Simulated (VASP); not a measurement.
# Al2Ru (I4/mmm) in VASP: further runs

The runs below take Al2Ru through single point, with PBE.

All numbers are computed with VASP 6.6.1; they aren't measurements. Logs are shortened: lines on timing, memory, paths and dates and some standing lists are left out, and cuts for length are marked.

### 1 The structure

The structure is tetragonal, space group I4/mmm (No. 139). Conventional cell: a = 3.121 Å, b = 3.121 Å, c = 8.444 Å, α = 90.00°, β = 90.00°, γ = 90.00°. Around Ru (site symmetry 4/mmm) lie 10 Al at 2.58 to 2.88 Å. Around Al (site symmetry 4mm) lie 5 Ru at 2.58 to 2.88 Å and 5 Al at 2.69 Å.

The cell comes from a database or a generator and needn't be the stable form of this composition.

### 2 Single point, PBE

The input, INCAR:

```
PREC = Accurate
ENCUT = 300
EDIFF = 1E-6
ISMEAR = 1
SIGMA = 0.1
LREAL = F
LASPH = T
NELM = 100
ALGO = Normal
ISIF = 2
LWAVE = F
LCHARG = F
GGA = PE
ADDGRID = F
```

The input, KPOINTS:

```
regular mesh
0
Gamma
  9 9 9
```

The input, POSCAR:

```
Al2Ru
1.0
   -1.5604216200      1.5604216200      4.2218055900
    1.5604216200     -1.5604216200      4.2218055900
    1.5604216200      1.5604216200     -4.2218055900
Ru Al
1 2
Direct
    0.0000000000      0.0000000000      0.0000000000
    0.3407978100      0.3407978100      0.0000000000
    0.6592021900      0.6592021900      0.0000000000
```

Potentials or basis: VASP PAW PBE potentials, release 64 (Ru_pv, Al).

Started as:

```
cat potpaw_PBE.64/Ru_pv/POTCAR potpaw_PBE.64/Al/POTCAR > POTCAR
mpirun -np 1 vasp_std > vasp.out
```

OUTCAR:

```text
PREC = Accurate
   ENCUT = 300
   EDIFF = 1E-6
   ISMEAR = 1
   LREAL = F
   LASPH = T
   NELM = 100
   ISIF = 2
   GGA = PE

 Found     75 irreducible k-points:

 Following reciprocal coordinates:
            Coordinates               Weight
  0.000000  0.000000  0.000000      1.000000
  0.111111  0.000000 -0.000000      8.000000
  0.222222  0.000000 -0.000000      8.000000
  0.333333  0.000000 -0.000000      8.000000
  0.444444  0.000000 -0.000000      8.000000
  0.111111  0.111111 -0.000000      8.000000
   k-points           NKPTS =     75   k-points in BZ     NKDIM =     75   number of bands    NBANDS=     14
   number of dos      NEDOS =    301   number of ions     NIONS =      3
   total plane-waves  NPLWV =  21952
   dimension x,y,z NGX =    28 NGY =   28 NGZ =   28
   dimension x,y,z NGXF=    56 NGYF=   56 NGZF=   56
   ions per type =               1   2
   NGX,Y,Z   is equivalent  to a cutoff of   9.77,  9.77,  9.77 a.u.
   NGXF,Y,Z  is equivalent  to a cutoff of  19.54, 19.54, 19.54 a.u.
 SYSTEM =  unknown system
   PREC   = accura    normal or accurate (medium, high low for compatibility)
   ISTART =      0    job   : 0-new  1-cont  2-samecut
   ICHARG =      2    charge: 1-file 2-atom 10-const
   ISPIN  =      1    spin polarized calculation?
   LNONCOLLINEAR =      F non collinear calculations
   LSORBIT =      F    spin-orbit coupling
   LASPH  =      T    aspherical Exc in radial PAW
   ENCUT  =  300.0 eV  22.05 Ry    4.70 a.u.   6.73  6.73  6.73*2*pi/ulx,y,z
   NELM   =    100;   NELMIN=  2; NELMDL= -5     # of ELM steps
   EDIFF  = 0.1E-05   stopping-criterion for ELM
   LREAL  =      F    real-space projection
   EDIFFG = 0.1E-04   stopping-criterion for IOM
   NSW    =      0    number of steps for IOM
   IBRION =     -1    ionic relax: 0-MD 1-quasi-New 2-CG
   NFREE  =      0    steps in history (QN), initial steepest desc. (CG)
   ISIF   =      2    stress and relaxation
   ISYM   =      2    0-nonsym 1-usesym 2-fastsym
   POTIM  = 0.5000    time-step for ionic-motion
   TEBEG  =    0.0;   TEEND  =   0.0 temperature during run
   PSTRESS=    0.0 pullay stress
   NELECT =      20.0000    total number of electrons
   NUPDOWN=      -1.0000    fix difference up-down
   EMIN   =  10.00;   EMAX   =-10.00  energy-range for DOS
   EFERMI =   0.00;   METHOD = LEGACY
   ISMEAR =     1;   SIGMA  =   0.10  broadening in eV -4-tet -1-fermi 0-gaus
   EFERMI_NEDOS =   21; number of points for ismear=-14 and -15
   IALGO  =     38    algorithm
   IMIX   =      4    mixing-type and parameters
     AMIX     =   0.40;   BMIX     =  1.00
     AMIX_MAG =   1.60;   BMIX_MAG =  1.00
  volume/ion in A,a.u.               =      13.71        92.49
  Fermi-wavevector in a.u.,A,eV,Ry     =   1.287471  2.432967 22.552766  1.657582
  Thomas-Fermi vector in A             =   2.419483
   LORBIT       =      0    0 simple, 1 ext, 2 COOP (PROOUT), +10 PAW based schemes
   GGA     = PE    functional components
   LHFCALC =     F    Hartree Fock is set to
   AEXX    =    0.0000 exact exchange contribution
   IVDW    =     0    specifies the selected vdW correction
   LEPSILON=     F    determine dielectric tensor
   LRPA    =     F    only Hartree local field effects (RPA)
 non-spin polarized calculation
 Methfessel and Paxton  Order N= 1 SIGMA  =   0.10
  energy-cutoff  :      300.00
  volume of cell :       41.12
 maximum number of plane-waves:       504
   NGX = 13   NGY = 13   NGZ = 13

 number of electron      19.9999999 magnetization

 Free energy of the ion-electron system (eV)
  ---------------------------------------------------
  ext. energy  EPLUGINS =         0.00000000
  ---------------------------------------------------
  free energy    TOTEN  =       -18.69444967 eV

  energy without entropy =      -18.69472182  energy(sigma->0) =      -18.69454038

 E-fermi :  10.6863     XC(G=0): -11.9225

 val. band max:       10.6751293247   @ k =  -0.4444  -0.4444   0.1111
 cond. band min:      10.7512990780   @ k =  -0.3333   0.3333   0.3333
 fundamental gap:      0.0761697532
 Fermi energy:        10.6862635406

 k-point     1 :       0.0000    0.0000    0.0000
  band No.  band energies     occupation
      1     -31.9989      2.00000
      2     -31.9988      2.00000
      3     -31.9209      2.00000
      4      -0.3035      2.00000
      5       5.2057      2.00000
      6       6.8326      2.00000
      7       8.6350      2.00000
      8       8.6350      2.00000
      9       8.6435      2.00000
     10       9.6654      2.00000
     11      13.0256      0.00000
     12      15.3048      0.00000
     13      16.7673      0.00000
     14      16.7673      0.00000

 k-point     2 :       0.1111    0.0000   -0.0000
  band No.  band energies     occupation
      1     -32.0145      2.00000
      2     -31.9975      2.00000
      3     -31.9194      2.00000
      4      -0.0727      2.00000
      5       5.3064      2.00000
      6       6.9076      2.00000
      7       7.7583      2.00000
      8       8.6954      2.00000
      9       9.3023      2.00000
     10       9.4238      2.00000
     11      13.0971      0.00000
     12      14.3638      0.00000
     13      15.8463      0.00000
     14      16.5456      0.00000
[... 37 lines left out ...]
      1     -32.1265      2.00000
      2     -31.9875      2.00000
      3     -31.9087      2.00000
      4       2.9939      2.00000
      5       4.4971      2.00000
      6       6.0869      2.00000
      7       7.5383      2.00000
      8       8.0537      2.00000
      9       8.1109      2.00000
     10       9.1861      2.00000
     11      11.2713     -0.00000
     12      13.7122      0.00000
     13      15.6093      0.00000
     14      17.5016      0.00000

 k-point     6 :       0.1111    0.1111   -0.0000
  band No.  band energies     occupation
      1     -32.0135      2.00000
      2     -32.0126      2.00000
      3     -31.9181      2.00000
      4       0.2090      2.00000
      5       5.2515      2.00000
      6       6.9769      2.00000
      7       7.7672      2.00000
      8       8.2055      2.00000
      9       9.1538      2.00000
     10       9.6387      2.00000
     11      13.4928      0.00000
     12      14.0649      0.00000
     13      14.7309      0.00000
     14      16.4826      0.00000

 [... further k-points ...]

------------------------ aborting loop because EDIFF is reached ----------------------------------------

  FORCE on cell =-STRESS in cart. coord.  units (eV):
  Direction    XX          YY          ZZ          XY          YZ          ZX
  --------------------------------------------------------------------------------------
  -------------------------------------------------------------------------------------
  Total        1.0425952      1.0425952      0.7576684      0.0000000     -0.0000000     -0.0000000
  in kB       40.6241381     40.6241381     29.5221263      0.0000000     -0.0000000     -0.0000000
  external PRESSURE =      36.9234675 kB  Pullay stress =       0.0000000 kB

 VOLUME and BASIS-vectors are now :
 -----------------------------------------------------------------------------
  energy-cutoff  :      300.00
  volume of cell :       41.12
      direct lattice vectors                 reciprocal lattice vectors
    -1.560421620  1.560421620  4.221805590     0.000000000  0.320426219  0.118432739
     1.560421620 -1.560421620  4.221805590     0.320426219  0.000000000  0.118432739
     1.560421620  1.560421620 -4.221805590     0.320426219  0.320426219  0.000000000

 POSITION                                       TOTAL-FORCE (eV/Angst)
 -----------------------------------------------------------------------------------
      0.00000      0.00000      0.00000         0.000000      0.000000      0.000000
      0.00000      0.00000      2.87756         0.000000      0.000000     -0.054773
      0.00000      0.00000      5.56605        -0.000000     -0.000000      0.054773
 -----------------------------------------------------------------------------------
    total drift:                               -0.000000     -0.000000      0.000000

  FREE ENERGIE OF THE ION-ELECTRON SYSTEM (eV)
  ---------------------------------------------------
  free  energy   TOTEN  =       -18.6944496680 eV

  energy  without entropy=      -18.6947218155  energy(sigma->0) =      -18.69454038
```

OSZICAR:

```text
N       E                     dE             d eps       ncg     rms          rms(c)
DAV:   1     0.521462265547E+02    0.52146E+02   -0.84929E+03  2660   0.849E+02
DAV:   2    -0.184731266062E+02   -0.70619E+02   -0.69057E+02  2478   0.223E+02
DAV:   3    -0.195322623217E+02   -0.10591E+01   -0.10539E+01  2658   0.276E+01
DAV:   4    -0.195408278573E+02   -0.85655E-02   -0.85649E-02  2496   0.241E+00
DAV:   5    -0.195410093160E+02   -0.18146E-03   -0.18146E-03  2654   0.311E-01    0.127E+01
DAV:   6    -0.190231001486E+02    0.51791E+00   -0.74135E+00  2238   0.248E+01    0.371E+00
DAV:   7    -0.187445839418E+02    0.27852E+00   -0.17655E+00  2262   0.121E+01    0.275E+00
DAV:   8    -0.186972095241E+02    0.47374E-01   -0.11545E-01  2310   0.347E+00    0.504E-01
DAV:   9    -0.186946343026E+02    0.25752E-02   -0.39725E-03  2642   0.460E-01    0.233E-01
DAV:  10    -0.186945026549E+02    0.13165E-03   -0.13853E-03  2346   0.360E-01    0.728E-02
DAV:  11    -0.186944541655E+02    0.48489E-04   -0.40596E-04  2280   0.198E-01    0.401E-02
DAV:  12    -0.186944500843E+02    0.40812E-05   -0.17663E-05  2442   0.428E-02    0.737E-03
DAV:  13    -0.186944496680E+02    0.41622E-06   -0.94675E-07  1176   0.747E-03
   1 F= -.18694450E+02 E0= -.18694540E+02  d E =0.272147E-03
```

Run time: 16 s. Hardware: 1 thread of Intel Xeon 6975P-C (Granite Rapids), shared host; peak memory 0.16 GiB.

The run converged, but some of its settings lie outside the range that counts as converged, so its numbers aren't taken as properties of the crystal.

What came out:

| Item | Value |
| --- | --- |
| Free energy | -18.6944 eV |
| Pressure | 3.7 GPa |
| Largest force | 0.055 eV/Å |
| Band gap on the k mesh | none (metal or under the smearing width) |

### 3 Single point, PBE

INCAR, as its differences from that of step 2:

```diff
@@ -1,3 +1,3 @@
 PREC = Accurate
-ENCUT = 300
+ENCUT = 550
 EDIFF = 1E-6
```

The input, KPOINTS:

```
regular mesh
0
Gamma
  7 7 7
```

POSCAR is that of step 2.

Potentials or basis: VASP PAW PBE potentials, release 64 (Ru_pv, Al).

Started as:

```
cat potpaw_PBE.64/Ru_pv/POTCAR potpaw_PBE.64/Al/POTCAR > POTCAR
mpirun -np 1 vasp_std > vasp.out
```

OUTCAR:

```text
PREC = Accurate
   ENCUT = 550
   EDIFF = 1E-6
   ISMEAR = 1
   LREAL = F
   LASPH = T
   NELM = 100
   ISIF = 2
   GGA = PE

 Found     40 irreducible k-points:

 Following reciprocal coordinates:
            Coordinates               Weight
  0.000000  0.000000  0.000000      1.000000
  0.142857  0.000000 -0.000000      8.000000
  0.285714  0.000000 -0.000000      8.000000
  0.428571  0.000000 -0.000000      8.000000
  0.142857  0.142857 -0.000000      8.000000
  0.285714  0.142857 -0.000000     16.000000
   k-points           NKPTS =     40   k-points in BZ     NKDIM =     40   number of bands    NBANDS=     14
   number of dos      NEDOS =    301   number of ions     NIONS =      3
   total plane-waves  NPLWV =  46656
   dimension x,y,z NGX =    36 NGY =   36 NGZ =   36
   dimension x,y,z NGXF=    72 NGYF=   72 NGZF=   72
   ions per type =               1   2
   NGX,Y,Z   is equivalent  to a cutoff of  12.56, 12.56, 12.56 a.u.
   NGXF,Y,Z  is equivalent  to a cutoff of  25.13, 25.13, 25.13 a.u.
 SYSTEM =  unknown system
   PREC   = accura    normal or accurate (medium, high low for compatibility)
   ISTART =      0    job   : 0-new  1-cont  2-samecut
   ICHARG =      2    charge: 1-file 2-atom 10-const
   ISPIN  =      1    spin polarized calculation?
[... 71 lines left out ...]
      9       8.6392      2.00000
     10       9.6485      2.00000
     11      13.0189      0.00000
     12      15.2919      0.00000
     13      16.7588      0.00000
     14      16.7588      0.00000
[... 71 lines left out ...]
      1     -32.0979      2.00000
      2     -32.0369      2.00000
      3     -31.9271      2.00000
      4       1.6618      2.00000
      5       5.2889      2.00000
      6       6.7562      2.00000
      7       7.4213      2.00000
      8       8.0821      2.00000
      9       8.3371      2.00000
     10       9.3324      2.00000
     11      11.9351     -0.00000
     12      14.2478      0.00000
     13      14.9326      0.00000
     14      15.5283      0.00000

 [... further k-points ...]

------------------------ aborting loop because EDIFF is reached ----------------------------------------

  FORCE on cell =-STRESS in cart. coord.  units (eV):
  Direction    XX          YY          ZZ          XY          YZ          ZX
  --------------------------------------------------------------------------------------
  -------------------------------------------------------------------------------------
  Total        1.1003451      1.1003451      0.8432805      0.0000000      0.0000000      0.0000000
  in kB       42.8743321     42.8743321     32.8579510      0.0000000      0.0000000      0.0000000
  external PRESSURE =      39.5355384 kB  Pullay stress =       0.0000000 kB

 VOLUME and BASIS-vectors are now :
 -----------------------------------------------------------------------------
  energy-cutoff  :      550.00
  volume of cell :       41.12
      direct lattice vectors                 reciprocal lattice vectors
    -1.560421620  1.560421620  4.221805590     0.000000000  0.320426219  0.118432739
     1.560421620 -1.560421620  4.221805590     0.320426219  0.000000000  0.118432739
     1.560421620  1.560421620 -4.221805590     0.320426219  0.320426219  0.000000000

 POSITION                                       TOTAL-FORCE (eV/Angst)
 -----------------------------------------------------------------------------------
      0.00000      0.00000      0.00000        -0.000000     -0.000000      0.000000
      0.00000      0.00000      2.87756         0.000000      0.000000     -0.056232
      0.00000      0.00000      5.56605        -0.000000     -0.000000      0.056232
 -----------------------------------------------------------------------------------
    total drift:                                0.000000     -0.000000      0.000000

  FREE ENERGIE OF THE ION-ELECTRON SYSTEM (eV)
  ---------------------------------------------------
  free  energy   TOTEN  =       -18.7041281667 eV

  energy  without entropy=      -18.7054692962  energy(sigma->0) =      -18.70457521
```

OSZICAR:

```text
N       E                     dE             d eps       ncg     rms          rms(c)
DAV:   1     0.125658551199E+03    0.12566E+03   -0.11076E+04  1144   0.138E+03
DAV:   2    -0.167418540506E+02   -0.14240E+03   -0.13940E+03  1300   0.334E+02
DAV:   3    -0.195345262434E+02   -0.27927E+01   -0.27794E+01  1426   0.475E+01
DAV:   4    -0.195582948029E+02   -0.23769E-01   -0.23765E-01  1330   0.459E+00
DAV:   5    -0.195588744628E+02   -0.57966E-03   -0.57965E-03  1436   0.660E-01    0.128E+01
DAV:   6    -0.190426666066E+02    0.51621E+00   -0.75125E+00  1222   0.251E+01    0.369E+00
DAV:   7    -0.187556510983E+02    0.28702E+00   -0.17799E+00  1222   0.123E+01    0.273E+00
DAV:   8    -0.187071388537E+02    0.48512E-01   -0.11909E-01  1258   0.362E+00    0.523E-01
DAV:   9    -0.187043056808E+02    0.28332E-02   -0.48121E-03  1390   0.538E-01    0.245E-01
DAV:  10    -0.187041914902E+02    0.11419E-03   -0.16197E-03  1270   0.395E-01    0.797E-02
DAV:  11    -0.187041324657E+02    0.59025E-04   -0.46463E-04  1204   0.216E-01    0.406E-02
DAV:  12    -0.187041286149E+02    0.38508E-05   -0.20252E-05  1366   0.453E-02    0.668E-03
DAV:  13    -0.187041281667E+02    0.44822E-06   -0.63362E-07   704   0.617E-03
   1 F= -.18704128E+02 E0= -.18704575E+02  d E =0.134113E-02
```

It took 20 s on 1 thread of Intel Xeon 6975P-C (Granite Rapids), shared host; peak memory 0.2 GiB.

These settings aren't checked as converged: the numbers below hold their error.

What came out:

| Item | Value |
| --- | --- |
| Free energy | -18.7041 eV |
| Pressure | 4.0 GPa |
| Largest force | 0.056 eV/Å |
| Band gap on the k mesh | 0.21 eV, indirect (least direct gap 0.68 eV) |

Caveat: an odd mesh through Γ misses points on the zone boundary, where band edges often lie.

### 4 The reference run

An earlier run on the cell as given: functional PBE; potentials or basis VASP PAW PBE potentials, release 64 (Ru_pv, Al); cutoff 520 eV; k mesh 12 × 12 × 12; occupations fermi-dirac, width 0.05 eV; no spin polarisation.

- Pressure: 3.9 GPa
- Largest force: 0.055 eV/Å
- Band gap on the k mesh: none (metal or under the smearing width)
